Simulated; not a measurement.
What is wrong with this input? (Sn)

The input below was meant for crystalline Sn, with PBEsol, plane waves and PAW.

```yaml
crystal:
  lattice:
    - [-1.59075, 1.59075, 2.91565]
    - [1.59075, -1.59075, 2.91565]
    - [1.59075, 1.59075, -2.91565]
  atoms:
    - { symbol: Sn, position: [0.0, 0.0, 0.0] }
basis:
  ecutwfc: 130
kpoints:
  mp_grid: { grid: [18, 18, 18] }
hamiltonian:
  xc: pbesol
scf:
  occupations: { method: gaussian, width: 0.1 }
  max_iter: 63
output:
  forces: true
  stress: true
  eigenvalues: true
```

Command:

```bash
dft run input.yaml --threads 1 --pin off --max-ram 2560MiB --backend cpu --events-out ev --progress --plain --runs-dir out
```

From the log (HF is the Harris–Foulkes energy, dr2 the density residual in eV):

```text
Basis set: ecut = 130 eV, 97 PW (Γ), exchange–correlation on 30×30×30 points (8 copies of the dense FFT grid, shifted against one another)
Bands: 11, of which v1, the nominal top of the filled ones, is band 7 counted from 1 (6 counted from 0)
Symmetry: 16 space group operations
Space group: I4/mmm (ITA 139), of the structure as read, at distance tolerance 3.1e-5 Å
k-points: 480 of 5832
PAW frozen core: Sn, regenerated for the run's functional, and the local potential with it (the file was generated under x = pbe(κ = 0.804, μ = 0.2195), c = pbe(β = 0.0667))
Initial density: superposition of atomic densities, corrected by the library's trained network
SCF iter   1: HF=-5882.944389 eV  Δρ=3.91e-1  dr2=2.75e1
SCF iter   2: HF=-5867.437613 eV  Δρ=1.94e-1  dr2=6.47e0
SCF iter   3: HF=-5863.163044 eV  Δρ=1.59e-2  dr2=4.39e-2
SCF iter   4: HF=-5863.135157 eV  Δρ=2.32e-3  dr2=7.33e-4
SCF iter   5: HF=-5863.135239 eV  Δρ=4.96e-4  dr2=8.18e-5
SCF iter   6: HF=-5863.135285 eV  Δρ=1.28e-4  dr2=8.39e-6
SCF iter   7: F=-5863.135282 eV  HF=-5863.135282 eV  Δρ=1.48e-5  dr2=5.41e-8
the search or the solves at the SCF's close seem to have found levels that the self-consistency loop had missed (the run counts 1). By its estimate they hold under 1e-12 electrons; where the run keeps them, the occupations were computed again with them
SCF 1 converged in 7 iterations: F = -5863.135282 eV  dr2 = 5.41e-8
SCF converged after 7 iterations
Free energy (F): -5863.135282 eV
E sigma→0 (E₀):  -5863.133941 eV
Entropy (-TS):   -0.002683 eV (-2.683 meV/atom)
Fermi energy:    9.429732 eV
--- Forces (eV/Å), atoms counted from 1 ---
  atom   1  Sn    -0.00000000     0.00000000    -0.00000000
--- Stress (GPa, compression-positive) ---
      -11.883283       0.000000       0.000000
        0.000000     -11.883283       0.000000
        0.000000       0.000000     -32.141734
  P = ⅓ Tr σ = -18.6361 GPa (-186.361 kbar)
```

Problem. The run converged, but its numbers aren't those of the intended crystal and state. Why?

Solution. The fault is a cutoff far under the potentials' need. The plane waves can't represent the pseudo-wavefunctions. The cure is the recommended cutoff.

Fix (which also takes the iteration limit of the reference run):

```diff
 basis:
-  ecutwfc: 130
+  ecutwfc: 420
 scf:
-  max_iter: 63
```

Result of the mended run: no gap, a pressure of -4.11 GPa. The faulty run's energy lay 86.55 eV per atom higher.

The mended run took 23 s on 1 thread of Intel(R) Xeon(R) Processor @ 2.50GHz (Skylake/Cascade Lake), with other jobs on the host, peak memory 0.45 GiB.

This form isn't the element's structure at ambient conditions.